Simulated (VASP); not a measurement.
# CrSe2 (P-3m1) in VASP: further runs, part 2 of 2

VASP 6.6.1. Earlier steps stand in the parts before.

## Step 4: For comparison

An earlier run on the cell as given: functional PBE; potentials or basis VASP PAW PBE potentials, release 64 (Se, Cr_pv); cutoff 520 eV; k mesh 9 × 9 × 5; occupations fermi-dirac, width 0.05 eV; collinear spin, ferromagnetic start; starting moments [0.0, 0.0, 3.0] μB.

- Pressure: 0.4 GPa
- Largest force: 0.121 eV/Å
- Band gap on the k mesh: none (metal or under the smearing width)
- Net moment: 2.20 μB per cell
- Site moments: Se -0.19; Cr +2.55 μB
- Valence electrons inside the program's atomic spheres: Se 3.82; Cr 10.70

Cost: the PBE single point behind this (3 atoms in its input) took 2.7 min of wall time on one MPI rank of Intel Xeon Platinum 8488C (Sapphire Rapids). The command was `mpirun -np 1 vasp_std > vasp.out`. The host was shared with other jobs.
